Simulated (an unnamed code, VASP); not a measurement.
## HfB in VASP and in the unnamed code

```
CELL_PARAMETERS angstrom
0.00000 2.31000 2.31000
2.31000 0.00000 2.31000
2.31000 2.31000 0.00000
ATOMIC_POSITIONS crystal
Hf 0.51172 0.49681 0.49615
B 0.98388 0.00703 0.99871
```

Alike in both runs: functional LDA; k mesh 8 × 8 × 8; non-collinear spin, spin-orbit coupling.

|  | VASP | unnamed code |
| --- | --- | --- |
| version | VASP 6.6.1 | unnamed code |
| potentials or method | VASP PAW LDA potentials, release 64 (Hf_pv, B), cutoff 520 eV | all-electron LAPW, relativistic spinors |
| occupations | methfessel-paxton of order 1, width 0.05 eV | cold, width 0.05 eV |
| task | single point | band structure |

```csv
,VASP,unnamed code,unnamed code less VASP
gap on the k mesh at the Fermi level (eV),none,none,-
pressure (GPa),20.0,17.7,-2.26
largest component of the traceless stress (GPa),0.52,0.53,+0.011
rms of the force components (eV/Å),0.450,0.448,-0.0022
net moment per atom (μB),0.00,0.00,0.000
```

Atom by atom the forces differ by 0.002 eV/Å (rms over components). A gap of «none» marks a metal or a gap that the smearing closes. The unnamed code ran all-electron here, so the differences hold the error of VASP's frozen core and of both bases.

Caveats: so large a pressure means that the cell lies far from this level's equilibrium, or that cutoff or potentials fall short (VASP); the k mesh is thin for a metal, which can move the energy by tens of meV per atom (unnamed code).

How long it took:

|  | VASP | unnamed code |
| --- | --- | --- |
| wall time | not given | 238 s |
| run on | 1 core | 1 thread |
| processor | Intel Xeon 6975P-C (Granite Rapids) | Intel Xeon 6975P-C (Granite Rapids) |
| launch command | `mpirun -np 1 vasp_ncl > vasp.out` | `dft run input.yaml --threads 1 --pin off --max-ram 2560MiB --backend cpu --events-out ev --progress --plain --runs-dir out` |

Each run was timed once on a shared host, so it is rough. A time includes anything else that the run computed. The unnamed code was a development build. These times show the scale of the cost.
